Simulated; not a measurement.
B5W2:

```
W B
1.0
     1.50550    0.86920    6.97667
    -1.50550    0.86920    6.97667
     0.00000   -1.73840    6.97667
W B
2 5
Direct
  0.92500 0.92500 0.92500
  0.07500 0.07500 0.07500
  0.50000 0.50000 0.50000
  0.66700 0.66700 0.66700
  0.33300 0.33300 0.33300
  0.81400 0.81400 0.81400
  0.18600 0.18600 0.18600
```

Base run:

- Program: an electronic-structure code
- Functional: LDA
- Potentials or basis: built-in PAW
- Cutoff: 420 eV
- Density cutoff: 1680 eV
- k mesh: 10 × 10 × 10
- Occupations: fermi-dirac, width 0.05 eV
- Spin: no spin polarisation

Its results: band gap on the k mesh none (metal or under the smearing width); pressure 13.6 GPa; largest force 0.477 eV/Å.

Problem. The run is repeated on the same cell with these changes: functional from LDA to PBEsol. What comes out?

Solution. Band gap on the k mesh none (metal or under the smearing width); pressure 20.8 GPa; largest force 0.484 eV/Å.

PBEsol binds less tightly than LDA, so the same cell stands under more pressure.

Caveats: the PAW data sets come from PBE, with cores solved anew for the run's functional, which leaves a small shift of forces and pressure.

Not every run made on this cell is shown here.

Wall-clock times with 7 atoms in the input: PBEsol band structure, 4.4 s; LDA band structure, 5.1 s. They ran on 4 threads of Arm Neoverse V2. This isn't a like-for-like benchmark. The hosts were shared with other jobs. The program was a development build.
